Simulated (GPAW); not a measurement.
# Te (P3_121) in GPAW: notebook

One crystal, Te, is run at these levels: r2SCAN, TB-mBJ; tasks: equation of state, single point.

All numbers are computed with GPAW 26.7.0; they aren't measurements. Logs are shortened: lines on timing, memory, paths and dates and some standing lists are left out, and cuts for length are marked. The log counts tension as positive stress, the text compression.

### 1 The crystal as given

Symmetry: P3_121, No. 152, trigonal system. Conventional cell: a = 4.454 Å, b = 4.454 Å, c = 5.924 Å, α = 90.00°, β = 90.00°, γ = 120.00°. Te (site symmetry 2) is surrounded by 2 Te at 2.86 Å.

### 2 Equation of state, r2SCAN

run.py reads:

```python
from ase import Atoms
from ase.eos import EquationOfState
from ase.io import Trajectory
from ase.units import GPa
from gpaw import GPAW, PW

atoms = Atoms(['Te', 'Te', 'Te'],
              cell=[[4.454, 0.0, 0.0],
                    [-2.227, 3.8572771485, 0.0],
                    [0.0, 0.0, 5.924]],
              scaled_positions=[[0.731, 0.731, 0.0],
                                [0.0, 0.269, 0.6666666667],
                                [0.269, 0.0, 0.3333333333]],
              pbc=True)

traj = Trajectory('eos.traj', 'w')
volumes, energies = [], []
for x in [0.94, 0.96, 0.98, 1.0, 1.02, 1.04, 1.06]:
    a = atoms.copy()
    a.set_cell(atoms.cell * x**(1 / 3), scale_atoms=True)
    calc = GPAW(mode=PW(600),
                xc='MGGA_X_R2SCAN+MGGA_C_R2SCAN',
                kpts={'size': (6, 6, 4), 'gamma': True},
                occupations={'name': 'fermi-dirac', 'width': 0.05},
                nbands=19,
                convergence={'density': 1e-05, 'energy': 1e-05},
                maxiter=150,
                txt=f'eos-{x:.2f}.txt')
    a.calc = calc
    energies.append(a.get_potential_energy(force_consistent=True))
    volumes.append(a.get_volume())
    p = -a.get_stress()[:3].mean() / GPa
    calc.write(f'eos-{x:.2f}.gpw')
    traj.write(a)
    print(f'{x:.2f} {volumes[-1]:10.4f} A^3 {energies[-1]:14.6f} eV {p:9.3f} GPa', flush=True)

v0, e0, B = EquationOfState(volumes, energies, eos='birchmurnaghan').fit()
print(f'V0 = {v0:.4f} A^3, E0 = {e0:.6f} eV, B0 = {B / GPa:.2f} GPa')
```

Potentials or basis: GPAW PAW data sets (gpaw-data 1.2.1), pw.

On the command line:

```console
> OMP_NUM_THREADS=1 python run.py
```

The program printed:

```text
__  _  _
 | _ |_)|_||  |
 |__||  | ||/\| - 26.7.0

Input parameters:
  mode=PW(ecut=600.0),
  convergence={'density': 1e-05, 'energy': 1e-05},
  kpts=MonkhorstPack(size=(6, 6, 4), gamma=True),
  maxiter=150,
  nbands=19,
  occupations=Occupations(name='fermi-dirac', width=0.05),
  xc=XC(name='MGGA_X_R2SCAN+MGGA_C_R2SCAN')

Diagonalizing LCAO Hamiltonian
Converting LCAO to pw mode

        Te

           Te
              Te

Atoms  # Å, Bohr magnetons
|   | symbol |         x |        y |        z |    initial magnetic moments |
|---|--------|-----------|----------|----------|-----------------------------|
| 0 |     Te |  1.594704 | 2.762109 | 0.000000 | ( 0.0000,  0.0000,  0.0000) |
| 1 |     Te | -0.586834 | 1.016426 | 3.868712 | ( 0.0000,  0.0000,  0.0000) |
| 2 |     Te |  1.173668 | 0.000000 | 1.934356 | ( 0.0000,  0.0000,  0.0000) |

Unit cell  # Å
| periodic |         x |        y |        z |  lengths |     angles |
|----------|-----------|----------|----------|----------|------------|
|      yes |  4.363077 | 0.000000 | 0.000000 | 4.363077 |  90.000000 |
|      yes | -2.181538 | 3.778535 | 0.000000 | 4.363077 |  90.000000 |
|      yes |  0.000000 | 0.000000 | 5.803068 | 5.803068 | 120.000000 |

Number of symmetries: 2
Symmetry operations  # r_c * U_cc + t_c -> r_c
|   | kind |            matrix            |
|---|------|------------------------------|
| 0 |  E   |  1, 0, 0,  0, 1, 0,  0, 0, 1 |
| 1 |  C2  |  0, 1, 0,  1, 0, 0,  0, 0,-1 |

BZ-sampling:
  Number of BZ points: 144
  Number of IBZ points: 47

  Monkhorst-Pack size: [6, 6, 4]
  Monkhorst-Pack shift: [0.08333333333333333, 0.08333333333333333, 0.125]

K-points  # in reciprocal-cell coordinates
|     |                                coordinates |     weight |
|-----|--------------------------------------------|------------|
|   0 | (  0.00000000,   0.00000000,   0.00000000) | 0.00694444 |
|   1 | (  0.00000000,   0.00000000,   0.25000000) | 0.01388889 |
|   2 | (  0.00000000,   0.00000000,   0.50000000) | 0.00694444 |
|   3 | (  0.16666667,  -0.16666667,  -0.25000000) | 0.01388889 |
|   4 | (  0.16666667,  -0.16666667,   0.00000000) | 0.01388889 |
|   5 | (  0.16666667,  -0.16666667,   0.25000000) | 0.01388889 |
|   6 | (  0.16666667,  -0.16666667,   0.50000000) | 0.01388889 |
|   7 | (  0.16666667,   0.00000000,  -0.25000000) | 0.02777778 |
|   8 | (  0.16666667,   0.00000000,   0.00000000) | 0.02777778 |
|   9 | (  0.16666667,   0.00000000,   0.25000000) | 0.02777778 |
| ... |                                            |            |
|  46 | (  0.50000000,   0.50000000,   0.50000000) | 0.00694444 |

Plane wave coefficients: 3211
Cutoff: 600.0 eV

Spin-components: 1 (collinear spins)
Bands:           19
Projectors:      15
Spin-degeneracy: 2
Datatype:        complex128

Parallelization:
  kpt:    1
  domain: 1
  band:   1

Density:
  Valence electrons: 18.0
  Components: 1
  Grid points: [25 25 35]
  Charge: 0.0  # |e|

Potential:
  Grid points: [25 25 35]

species:
  Te:
    name:    Tellurium
    Z:       52.0
    valence: 6
    core:    46
    charge:  0.0  # [|e|]
    compensation charges:
      type: gauss
      rc: 0.36  # [Å]
      lmax: 2
    cutoffs:
      filter: 2.09  # [Å]
      core: 3.17  # [Å]
    projectors
    | kind |    occ | energy [eV] | rcut [Å] |
    |------|--------|-------------|----------|
    |   5s |  2.000 |     -15.089 |    1.180 |
    |   5p |  4.000 |      -5.955 |    1.196 |
    |    s |        |      12.123 |    1.180 |
    |    p |        |      21.256 |    1.196 |
    |    d |        |       0.000 |    1.238 |

    Using partial waves for Te as LCAO basis

Reference energy: -554372.050302  # eV

eigensolver:
  PPCG
  Converge bands: occupied
  niter=2

density mixing:
  MSR1-Mixer
  Pratt-step length: 0.05
  Maximum mixing coefficient: 0.75
  Old densities: 10
  SVD Regularization: 0.005
  Good broyden scale: 1.0
  Trust region scale: 1.0
  Backstep threshold: 4.0
  History deletion threshold: 6.0
  Fourier metric: weight=20.0, sigma=0.015

occupation numbers:
  Fermi-Dirac:
    width: 0.0500  # eV

poisson solver:
  ecut: 4800.0  # eV

xc functional:
  name: MGGA_X_R2SCAN+MGGA_C_R2SCAN with 2 nearest neighbor stencil

convergence criteria:
- Maximum integral of absolute [dens]ity change: 1e-05 electrons / valence electron
- Maximum [total energy] change in last 3 cyles: 1e-05 eV / valence electron
- Maximum integral of absolute [eigenst]ate change: 4e-08 eV^2 / valence electron
maximum number of iterations: 150

SCF iterations
|iter     | |      energy | eigst |  dens |
|---------|-|-------------|-------|-------|
|iter:   1| |  -57.991891 | -0.28 |       |
|iter:   2| |  -54.921548 | -1.49 | -1.25 |
|iter:   3| |-3848761.339686 | +5.85 | -1.23 |
|iter:   4| |  -36.324915 | +2.33 | +2.50 |
|iter:   5| |  -54.702878 | +0.66 | -0.62 |
|iter:   6| |  -54.954389 | -0.88 | -1.46 |
|iter:   7| |  -54.960784 | -2.47 | -1.74 |
|iter:   8| |  -54.964530 | -2.77 | -1.79 |
|iter:   9| |  -54.965421 | -4.41 | -2.28 |
|iter:  10| |  -54.965507 | -5.37 | -2.73 |
|iter:  11| |  -54.965554c| -5.54 | -2.85 |
|iter:  12| |  -54.965559c| -6.53 | -3.14 |
|iter:  13| |  -54.965562c| -6.73 | -3.27 |
|iter:  14| |  -54.965563c| -6.87 | -3.48 |
|iter:  15| |  -54.965563c| -7.28 | -3.85 |
|iter:  16| |  -54.965563c| -8.05c| -4.80 |
|iter:  17| |  -54.965563c| -8.80c| -5.37c|

Converged in 17 steps
Energy contributions relative to reference atoms: (reference = -554372.050302)

Energy contributions:
  Kinetic:           7.131584
  Coulomb:          -5.420903
  Zero:             -0.402973
  External:          0.000000
  Xc:              -56.272970
  Entropy:          -0.000602
  Spinorbit:         0.000000
  ----------------------------
  Free energy:     -54.965864
  Extrapolated:    -54.965563

dipole moment: (-9.285618, -16.083162, -24.700493)  # |e|*Ang

Fermi level: 6.624
Eigenvalues  # (at kpt = [0.000, 0.000, 0.000])
| band index |      eig [eV] | occ [0-2] |
|------------|---------------|-----------|
|          0 |        -8.295 |     2.000 |
|          1 |        -4.463 |     2.000 |
|          2 |        -4.463 |     2.000 |
|          3 |         2.890 |     2.000 |
|          4 |         3.420 |     2.000 |
|          5 |         3.420 |     2.000 |
|          6 |         4.488 |     2.000 |
|          7 |         4.488 |     2.000 |
|          8 |         5.339 |     2.000 |
|          9 |         7.568 |     0.000 |
|         10 |         7.568 |     0.000 |
|         11 |         8.200 |     0.000 |
|         12 |        11.648 |     0.000 |
|         13 |        11.648 |     0.000 |
|         14 |        13.095 |     0.000 |
|         15 |        13.095 |     0.000 |
|         16 |        13.136 |     0.000 |
|        ... |               |           |
|         18 |        13.511 |     0.000 |

Gap: 0.339 eV
Transition (v -> c):
  (s=0, k=32, n=8, [0.33, 0.33, 0.50]) -> (s=0, k=32, n=9, [0.33, 0.33, 0.50])
No difference between direct/indirect transitions

Stress tensor  # eV/Ang^3
|         x |         y |         z |
|-----------|-----------|-----------|
| -0.023232 | -0.000000 | -0.000000 |
| -0.000000 | -0.023232 |  0.000000 |
| -0.000000 |  0.000000 | -0.031991 |

# Writing to eos-0.94.gpw (mode='')
```

Wall time 32 min (1 thread of Intel Xeon Platinum 8375C at 2.90GHz (Ice Lake), shared host); peak memory 0.76 GiB.

Results:

| Quantity | Value |
| --- | --- |
| Equilibrium volume | 34.32 Å³/atom (rough: see the caveat) |
| Bulk modulus at fixed shape and positions | 48 GPa (rough) |

Energy against volume, from the lowest point:
```tsv
volume (Å³/atom)	energy (meV/atom)
31.890	29.43
32.568	14.51
33.247	5.01
33.925	0.34
34.604	0.00
35.282	3.54
35.961	10.55
```

Caveat: the cell was scaled at fixed shape and fractional positions, which overstates the stiffness of a crystal with free parameters, most of all of layers and chains; the PAW data sets were made with another functional, which shifts forces and pressure a little. The run has no spin-orbit coupling, so splittings on Te are missing.

### 3 Single point, TB-mBJ

run.py reads:

```python
from ase import Atoms
from ase.dft.bandgap import bandgap
from ase.io import write
from gpaw import GPAW, PW

atoms = Atoms(['Te', 'Te', 'Te'],
              cell=[[4.454, 0.0, 0.0],
                    [-2.227, 3.8572771485, 0.0],
                    [0.0, 0.0, 5.924]],
              scaled_positions=[[0.731, 0.731, 0.0],
                                [0.0, 0.269, 0.6666666667],
                                [0.269, 0.0, 0.3333333333]],
              pbc=True)

calc = GPAW(mode=PW(600),
            xc='TB09',
            kpts={'size': (6, 6, 4), 'gamma': True},
            occupations={'name': 'fermi-dirac', 'width': 0.05},
            nbands=19,
            convergence={'density': 1e-05, 'energy': 1e-05},
            eigensolver='cg',
            maxiter=150,
            txt='gpaw.txt')
atoms.calc = calc
energy = atoms.get_potential_energy()
calc.write('gs.gpw')
write('result.traj', atoms)
print('Fermi level:', round(calc.get_fermi_level(), 4), 'eV')
print(f'Gap: {bandgap(calc)[0]:.4f} eV, direct: {bandgap(calc, direct=True)[0]:.4f} eV')
```

Potentials or basis: GPAW PAW data sets for LDA (gpaw-data 1.2.1), pw.

On the command line:

```console
> OMP_NUM_THREADS=1 python run.py
```

Run time: 3.7 min. Hardware: 1 thread of Intel Xeon Platinum 8375C at 2.90GHz (Ice Lake), shared host; peak memory 0.29 GiB.

It converged, with:

- Band gap on the k mesh: 0.39 eV, direct

Levels at points of the mesh, in eV from the valence-band top:
```
           k point  band 5  band 6  band 7  band 8  band 9  band 10  band 11  band 12  band 13  band 14
(0.00, 0.00, 0.00)   -2.70   -2.70   -1.65   -1.65   -0.88     1.16     1.16     1.80     5.26     5.26
(0.00, 0.00, 0.50)   -2.67   -2.67   -1.36   -1.01   -1.01     0.59     0.74     0.74     4.30     5.50
(0.50, 0.00, 0.00)   -4.35   -3.54   -3.41   -0.98   -0.82     1.02     1.09     3.35     3.84     7.83
(0.50, 0.00, 0.50)   -3.65   -3.55   -2.40   -2.09   -0.17     0.91     2.09     2.72     4.91     5.58
(0.50, 0.50, 0.00)   -4.35   -3.54   -3.41   -0.98   -0.82     1.02     1.09     3.35     3.84     7.83
(0.50, 0.50, 0.50)   -3.65   -3.55   -2.40   -2.09   -0.17     0.91     2.09     2.72     4.91     5.58
```

Caveat: a model potential gives levels but no total energy; the PAW data sets were made with another functional, which shifts forces and pressure a little; spin-orbit coupling is left out, which moves the levels of the heavy elements.
